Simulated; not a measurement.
The calculation used an electronic-structure code, DFT PBE, scalar-relativistic, plane waves, PAW. All cells share a 420 eV cutoff and Γ-centred k meshes spaced at most about 0.3 Å⁻¹ (about 0.25 or finer for metals, 2π included). No spin polarisation.

Temperature and zero-point effects are left out.

Two relaxed structures of V3S:

A.

```cif
data_structure
_symmetry_space_group_name_H-M 'P4_2/nbc:1'
_symmetry_Int_Tables_number 133
_cell_length_a 9.3219
_cell_length_b 9.3219
_cell_length_c 4.6429
_cell_angle_alpha 90.000
_cell_angle_beta 90.000
_cell_angle_gamma 90.000
_cell_volume 403.46
loop_
_atom_site_label
_atom_site_type_symbol
_atom_site_symmetry_multiplicity
_atom_site_Wyckoff_symbol
_atom_site_fract_x
_atom_site_fract_y
_atom_site_fract_z
_atom_site_occupancy
V1 V 8 j 0.08995 0.58995 0.50000 1
V2 V 8 j 0.79746 0.29746 0.00000 1
V3 V 8 h 0.00000 0.85307 0.75000 1
S1 S 8 i 0.00000 0.20940 0.25000 1
```

B.

```cif
data_structure
_symmetry_space_group_name_H-M 'Pm-3n'
_symmetry_Int_Tables_number 223
_cell_length_a 4.6000
_cell_length_b 4.6000
_cell_length_c 4.6000
_cell_angle_alpha 90.000
_cell_angle_beta 90.000
_cell_angle_gamma 90.000
_cell_volume 97.33
loop_
_atom_site_label
_atom_site_type_symbol
_atom_site_symmetry_multiplicity
_atom_site_Wyckoff_symbol
_atom_site_fract_x
_atom_site_fract_y
_atom_site_fract_z
_atom_site_occupancy
V1 V 6 c 0.25000 0.00000 0.50000 1
S1 S 2 a 0.00000 0.00000 0.00000 1
```

**Question.** Which is lower in energy, and by how much?

**Answer.** A is lower, by 200 meV/atom. A has space group P4_2/nbc (No. 133), 12.6 Å³/atom and no gap on its mesh; B has space group Pm-3n (No. 223), 12.2 Å³/atom and no gap. Counting V atoms around S (those within 1.25 times the shortest such distance or 1.15 times the sum of covalent radii, 1.27 where that leaves under three), A has S 8 and B has S 12. The lower one is the more open, so pressure narrows the difference. Origin: A, reached from a Materials Project cell; B, invented.

No Hubbard U is applied to the 3d shell of V. Cells relaxed within their symmetry can be saddle points.
